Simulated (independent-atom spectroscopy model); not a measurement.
## Yb₃In₃Ge₂Au: electron mean free paths

Material: Yb₃In₃Ge₂Au, density 9.774 g/cm³ (from a cell in the Crystallography Open Database). Computed with TPP-2M (inelastic) and free-atom Dirac partial waves (elastic, transport); the effective attenuation length for overlayers is L = λ(1 − 0.738 ω) with albedo ω = λ/(λ + λ_tr). The TPP-2M gap parameter is set to 0, which shortens the paths if the solid is an insulator. Both formulas are extrapolated above 2 keV.

TPP-2M valence count per formula unit: 52; free-electron plasmon energy 18.7 eV.

```tsv
energy (eV)	inelastic λ (nm)	elastic (nm)	transport (nm)	albedo	attenuation length (nm)
100	0.512	0.306	1.19	0.302	0.398
124	0.543	0.337	1.32	0.291	0.426
200	0.664	0.414	1.66	0.285	0.524
424	1.03	0.601	2.14	0.325	0.785
500	1.15	0.654	2.30	0.334	0.869
700	1.46	0.775	2.93	0.332	1.10
1000	1.89	0.925	4.05	0.318	1.45
2000	3.22	1.32	8.75	0.269	2.58
```
